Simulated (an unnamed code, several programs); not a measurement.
SiO2 (started from an entry of an open crystallographic database), relaxed with PBE in the unnamed code (plane waves, PAW): space group P3_121 (No. 152), trigonal; conventional cell a = 5.018 Å, c = 5.509 Å, 13.35 Å³ an atom. Si has 4 O at 1.63 Å; O has 2 Si at 1.63 Å. The cell was then scaled with its shape and fractional coordinates held, which makes it stiffer than a relaxed compression. Calculated for a static, non-magnetic cell.

```csv
V (Å³/atom),E (meV/atom)
12.549,29.89
13.350,0.00
13.750,6.32
14.151,24.09
```

**Question.** Pass a cubic E = c₀ + c₁u + c₂u² + c₃u³, with u = V − 13.450 Å³, through these points.

**Answer.** c₀ = 0.40, c₁ = +8.087, c₂ = 40.451, c₃ = -5.3858 (meV and Å³).

**Question.** Where is the minimum, and what bulk modulus follows?

**Answer.** dE/du = 0 at u = -0.098, so V₀ = 13.35 Å³. B = V₀ d²E/dV² = 13.35 × (2c₂ + 6c₃u) = 13.35 × 84.070 = 1122 meV/Å³, and 1 meV/Å³ is 0.16022 GPa: 180 GPa. A third-order Birch-Murnaghan fit to all five points gives 13.35 Å³ and 178 GPa.

**Question.** Predict the energy and the pressure at the withheld volume, 12.949 Å³.

**Answer.** With u = -0.501: E ≈ 7.18 meV and P = −dE/dV ≈ +5.85 GPa. The run gives 7.16 meV and, from its stress, +5.81 GPa.

Timing: 5 of the runs behind this (PBE single point; inputs of 9 atoms) needed 4.1 to 4.6 s of wall time each (median 4.6 s), on 2 threads of Arm Neoverse V2. Launch command: `dft run input.yaml --threads 2 --pin off --max-ram 3686MiB --backend cpu --events-out ev --progress --plain --runs-dir out`. The hosts were shared with other jobs. The unnamed code was a development build.
